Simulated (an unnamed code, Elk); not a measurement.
# KF (Fm-3m): several responses side by side

The conventional cell has a = 5.308 Å, b = 5.308 Å, c = 5.308 Å, α = 90.00°, β = 90.00°, γ = 90.00°. K (atom 1) is surrounded by 6 F at 2.65 Å. F (atom 2) is surrounded by 6 K at 2.65 Å.

The unnamed code runs use the cell relaxed by PAW under their functional, Elk runs the cell as listed.

Question: What are its gap and electron mass? (PBEsol, all-electron LAPW in the unnamed code, scalar-relativistic; a = 5.308 Å; k mesh 8×8×8, fixed occupations, basis error target 1 meV/atom)

Answer: Kohn-Sham band edges (the gap between refined extrema, the direct gap on the fine mesh): gap = 6.14 eV, least direct gap = 6.14 eV, electron conductivity mass = 0.537 mₑ, ε∞ without local fields (PAW) = 2.14.

Question: How stiff is it? (PBEsol, all-electron LAPW in the unnamed code, scalar-relativistic; a = 5.308 Å; k mesh 8×8×8, strains of ±0.003, fixed occupations, basis error target 1 meV/atom)

Answer: Elastic moduli (Hill averages, relaxed ions; θ_D from sound speeds over directions): B = 33.0 GPa, G = 18.1 GPa, C11 = 69.4 GPa, C44 = 13.7 GPa, ν = 0.268, θ_D = 327 K.

Question: How does it vibrate? (PBEsol, all-electron LAPW in the unnamed code, scalar-relativistic; a = 5.308 Å; k mesh 6×6×6, fixed occupations, basis error target 1 meV/atom; q mesh 2×2×2)

Answer: Harmonic phonons by finite displacements (no LO-TO term; negative means unstable): highest mode = 255 cm⁻¹, lowest at L = 111 cm⁻¹, lowest at X = 89.5 cm⁻¹, highest at Γ = 179 cm⁻¹.

Question: How does it screen a field? (PBEsol, PAW on the unnamed code's default frozen-core files (fitted under PBE), scalar-relativistic; a = 5.308 Å; k mesh 6×6×6, fixed occupations, cutoff 420 eV)

Answer: Dielectric response and Born charges by linear response (direction means): ε∞ = 2.02, largest |Z*| = 1.14 e, ε₀ = 6.2.

Question: How far does TB-mBJ open the gap? (TB-mBJ, all-electron APW+lo in Elk 11.2.3 with local patches, scalar-relativistic; a = 5.344 Å; k mesh 10×10×10, Fermi-Dirac smearing of 0.027 eV, RKmax 7.5; semilocal: LDA on 10×10×10)

Answer: Kohn-Sham gaps on a k mesh: semilocal gap = 5.80 eV, TB-mBJ gap = 10.20 eV, c = 1.53.

Question: How much do local fields and the kernel change ε∞?

Answer: From 2.14 (independent particles) to 2.02 (linear response), -6 %. The two sums use different k meshes, so a part of a few per cent can be the mesh's.

Known limits: semilocal gaps are low, and light masses and ε∞ follow the gap (band edges); frozen-core PAW files fitted under PBE, their cores solved anew for the functional of the run (field response); zone-boundary modes aren't tested (field response); TB-mBJ has no energy functional, levels alone carry meaning (TB-mBJ); semilocal gaps are low, so ε∞ comes out large.

Time and hardware: wall time on one thread of various Arm Neoverse and Intel Xeon processors: PBEsol band structure in the unnamed code (2 runs, 2 atoms), 11 to 20 s each; PBEsol elastic-constant run in the unnamed code (2 atoms), 26 s; PBEsol phonon run in the unnamed code (2 runs), 6.2 s to 1.7 min each. The times give a sense of scale, and aren't a controlled comparison. The hosts were shared, so the times are rough. The unnamed code was a development build.
